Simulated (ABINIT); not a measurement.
# MgTl (Pm-3m) in ABINIT: settings compared, part 2 of 3

ABINIT 10.8.3 (patched build). The steps go on from the part before.

### Step 3. Phonons, LDA (cell relaxed at zero pressure by an earlier run)

Input file run.abi:

```
# Datasets
ndtset 2

# Pseudopotentials
pp_dirpath "./"
pseudos "Tl.upf, Mg.upf"

# Structure
acell 3*1.0 Angstrom
rprim
     3.5751506700     0.0000000000     0.0000000000
     0.0000000000     3.5751506700     0.0000000000
     0.0000000000     0.0000000000     3.5751506700
ntypat 2
znucl 81 12
natom 2
typat 1 2
chkprim 0
chksymtnons 0
tolsym 1.0e-6
xred
            1/2            1/2            1/2
            0.0            0.0            0.0

# Plane-wave basis
ecut 42.0
ecutsm 0.5

# k points
ngkpt 8 8 8
nshiftk 1
shiftk 0.0 0.0 0.0

# Exchange and correlation
ixc 7

# Bands and occupations
nband 20
occopt 3
tsmear 0.00734986

# SCF cycle
nstep 80

# Output
prteig 0
prtebands 0
prtwf 0
prtden 0
prtpot 0

# Dataset 1: ground state
kptopt1 1
tolvrs1 1.0e-15
prtwf1 1
tolwfr1 1.0e-14
nbdbuf1 4
nline1 6

# Dataset 2: response at q = 0 to atomic displacements
rfphon2 1
rfatpol2 1 2
rfdir2 1 1 1
getwfk2 1
kptopt2 2
nqpt2 1
qpt2 0.0 0.0 0.0
tolvrs2 1.0e-8
```

Input file mrgddb.in:

```
merged_DDB
MgTl
2
runo_DS1_DDB
runo_DS2_DDB
```

Input file anaddb.abi:

```
ddb_filepath "merged_DDB"
output_file "anaddb.abo"
outdata_prefix "ana"
asr 2
chneut 0
dipdip 0
dieflag 0
enunit 0
eivec 1
nph1l 1
qph1l 0.0 0.0 0.0 1.0
```

Potentials or basis: PseudoDojo NC SR LDA v0.4.1 standard.

Launch:

```bash
$ abinit run.abi > log 2>&1
$ mrgddb < mrgddb.in > mrgddb.log 2>&1
$ anaddb anaddb.abi > anaddb.log 2>&1
```

run.abo:

```text
.Version 10.8.3 of ABINIT
 DATASET    1 : space group Pm -3 m (#221); Bravais cP (primitive cubic)
================================================================================
 Values of the parameters that define the memory need for DATASET  1.
     intxc =       0    ionmov =       0      iscf =       7    lmnmax =       6
     lnmax =       6     mgfft =      40  mpssoang =       3    mqgrid =    3001
     natom =       2  nloc_mem =       1    nspden =       1   nspinor =       1
    nsppol =       1      nsym =      48    n1xccc =    2501    ntypat =       2
    occopt =       3   xclevel =       1
       mpw =        4032          nfft =       64000          nkpt =          35
================================================================================
================================================================================

 DATASET    2 : space group Pm -3 m (#221); Bravais cP (primitive cubic)
================================================================================
 Values of the parameters that define the memory need for DATASET  2 (RF).
     intxc =       0      iscf =       7    lmnmax =       6     lnmax =       6
     mgfft =      40  mpssoang =       3    mqgrid =    3001     natom =       2
  nloc_mem =       1    nspden =       1   nspinor =       1    nsppol =       1
      nsym =      48    n1xccc =    2501    ntypat =       2    occopt =       3
   xclevel =       1
      nfft =       64000          nkpt =         260
================================================================================
================================================================================

--------------------------------------------------------------------------------
------------- Echo of variables that govern the present computation ------------
--------------------------------------------------------------------------------
 -outvars: echo values of preprocessed input variables --------
            acell      1.8897261259E+00  1.8897261259E+00  1.8897261259E+00 Bohr
              amu      2.04383300E+02  2.43050000E+01
          chkprim           0
      chksymtnons           0
             ecut      4.20000000E+01 Hartree
           ecutsm      5.00000000E-01 Hartree
           getwfk1          0
           getwfk2          1
                       outvar_i_n : Printing only first  50 k-points.
              ixc           7
           jdtset        1    2
                       outvar_i_n : Printing only first  50 k-points.
           kptopt1          1
           kptopt2          2
         kptrlatt        8    0    0      0    8    0      0    0    8
          kptrlen      5.40484450E+01
            natom           2
            nband1         20
            nband2         20
           nbdbuf1          4
           nbdbuf2          2
           ndtset           2
            ngfft          40      40      40
             nkpt1         35
             nkpt2        260
            nline1          6
            nline2          4
             nqpt1          0
             nqpt2          1
            nstep          80
             nsym          48
           ntypat           2
                       prtocc : prtvol=0, do not print more k-points.
           occopt           3
        optdriver1          0
        optdriver2          1
           prtden           0
        prtebands           0
           prteig           0
            prtwf1          1
            prtwf2          0
           rfphon1          0
           rfphon2          1
            rprim      3.5751506700E+00  0.0000000000E+00  0.0000000000E+00
[... 260 lines left out ...]

--- !BeginCycle
iteration_state: {dtset: 2, }
solver: {iscf: 7, nstep: 80, nline: 4, wfoptalg: 0, }
tolerances: {tolvrs: 1.00E-08, }
...

     iter   2DEtotal(Ha)        deltaE(Ha) residm    vres2
-ETOT  1   2.5572311608668     -7.042E+03 1.368E+01 1.808E+02
 ETOT  2  0.88628730024459     -1.671E+00 2.259E-01 1.003E+02
 ETOT  3  0.85807014329396     -2.822E-02 3.785E-02 3.451E+00
 ETOT  4  0.85726532984711     -8.048E-04 1.198E-02 3.056E-01
 ETOT  5  0.85709342076109     -1.719E-04 9.281E-03 1.496E-03
 ETOT  6  0.85709287968996     -5.411E-07 1.463E-03 2.858E-05
 ETOT  7  0.85709286506892     -1.462E-08 7.077E-04 4.602E-07
 ETOT  8  0.85709286480699     -2.619E-10 2.303E-04 2.700E-09

 At SCF step    8       vres2   =  2.70E-09 < tolvrs=  1.00E-08 =>converged.
================================================================================

 ----iterations are completed or convergence reached----

 Mean square residual over all n,k,spin=   23.104E-08; max=  23.034E-05

 2DEtotal=    0.8570928648E+00 Ha. Also 2DEtotal=    0.233226849929E+02 eV
    (2DErelax=   -7.0433633777E+03 Ha. 2DEnonrelax=    7.0442204706E+03 Ha)
    (  non-var. 2DEtotal :    8.5708728944E-01 Ha)

--------------------------------------------------------------------------------
 Perturbation wavevector (in red.coord.)   0.000000  0.000000  0.000000
 Perturbation : displacement of atom   2   along direction   1
 Found     8 symmetries that leave the perturbation invariant.
 symkpt : the number of k-points, thanks to the symmetries,
 is reduced to    75 .

--------------------------------------------------------------------------------

--------------------------------------------------------------------------------

 dfpt_looppert : total number of electrons, from k and k+q
  fully or partially occupied states are    2.300000E+01 and    2.300000E+01.
 Initialisation of the first-order wave-functions :
  ireadwf=   0

--- !BeginCycle
iteration_state: {dtset: 2, }
solver: {iscf: 7, nstep: 80, nline: 4, wfoptalg: 0, }
tolerances: {tolvrs: 1.00E-08, }
...

     iter   2DEtotal(Ha)        deltaE(Ha) residm    vres2
-ETOT  1   1.4230059065940     -1.209E+04 1.248E+01 1.068E+02
 ETOT  2  0.89001056179222     -5.330E-01 5.318E-01 2.115E+01
 ETOT  3  0.87940690963296     -1.060E-02 6.995E-03 1.618E+00
 ETOT  4  0.87902616087194     -3.807E-04 2.699E-03 6.490E-03
 ETOT  5  0.87902427363770     -1.887E-06 3.574E-04 1.570E-04
 ETOT  6  0.87902423450214     -3.914E-08 3.284E-04 7.068E-07
 ETOT  7  0.87902423427840     -2.237E-10 5.054E-05 1.915E-08
 ETOT  8  0.87902423408923     -1.892E-10 3.934E-05 6.142E-10

 At SCF step    8       vres2   =  6.14E-10 < tolvrs=  1.00E-08 =>converged.
================================================================================

 ----iterations are completed or convergence reached----

 Mean square residual over all n,k,spin=   33.375E-09; max=  39.336E-06

 2DEtotal=    0.8790242341E+00 Ha. Also 2DEtotal=    0.239194679533E+02 eV
    (2DErelax=   -1.2088852176E+04 Ha. 2DEnonrelax=    1.2089731200E+04 Ha)
    (  non-var. 2DEtotal :    8.7901934895E-01 Ha)

================================================================================

 ---- first-order wavefunction calculations are completed ----

 ==> Compute Derivative Database <==

  Dynamical matrix, in cartesian coordinates,
   if specified in the inputs, asr has been imposed
     j1       j2             matrix element
  dir pert dir pert     real part    imaginary part

   1    1   1    1         0.0187904164         0.0000000000
   1    1   1    2        -0.0187904164         0.0000000000

   2    1   2    1         0.0187904164         0.0000000000
   2    1   2    2        -0.0187904164         0.0000000000
[... 10 lines left out ...]
   3    2   3    1        -0.0187895245         0.0000000000
   3    2   3    2         0.0187895245         0.0000000000

  Phonon wavevector (reduced coordinates) :  0.00000  0.00000  0.00000
 Phonon energies in Hartree :
   0.000000E+00  0.000000E+00  0.000000E+00  6.888591E-04  6.888591E-04
   6.888591E-04
 Phonon frequencies in cm-1    :
   0.000000E+00  0.000000E+00  0.000000E+00  1.511871E+02  1.511871E+02
   1.511871E+02

== END DATASET(S) ==============================================================
================================================================================

 -outvars: echo values of variables after computation  --------
            acell      1.8897261259E+00  1.8897261259E+00  1.8897261259E+00 Bohr
           etotal1    -1.1996500050E+02
           etotal2     8.7902423409E-01
            fcart1    -0.0000000000E+00 -0.0000000000E+00 -0.0000000000E+00
                      -0.0000000000E+00 -0.0000000000E+00 -0.0000000000E+00
            fcart2     0.0000000000E+00  0.0000000000E+00  0.0000000000E+00
                       0.0000000000E+00  0.0000000000E+00  0.0000000000E+00
            rprim      3.5751506700E+00  0.0000000000E+00  0.0000000000E+00
                       0.0000000000E+00  3.5751506700E+00  0.0000000000E+00
                       0.0000000000E+00  0.0000000000E+00  3.5751506700E+00
           strten1     8.3357008841E-06  8.3357008841E-06  8.3357008841E-06
                       0.0000000000E+00  0.0000000000E+00  0.0000000000E+00
           strten2     0.0000000000E+00  0.0000000000E+00  0.0000000000E+00
                       0.0000000000E+00  0.0000000000E+00  0.0000000000E+00
           xangst      1.7875753350E+00  1.7875753350E+00  1.7875753350E+00
                       0.0000000000E+00  0.0000000000E+00  0.0000000000E+00
             xred      5.0000000000E-01  5.0000000000E-01  5.0000000000E-01
                       0.0000000000E+00  0.0000000000E+00  0.0000000000E+00
 Calculation completed.
```

Wall time 4.3 min (1 thread of Arm Neoverse V2, shared host); peak memory 0.38 GiB.

What came out:

| Item | Value |
| --- | --- |
| Free energy | -3264.4140 eV |
| Pressure | -0.2 GPa |
| Band gap on the k mesh | none (metal or under the smearing width) |
| Highest phonon frequency at Γ | 151 cm⁻¹ |

Phonon frequencies in cm⁻¹ (negative: imaginary):
```tsv
q point	frequencies
(0.000, 0.000, 0.000)	0 0 0 151 151 151
```

The run has no spin-orbit coupling, so splittings on Tl are missing.

(Part 2 of 3 ends here.)
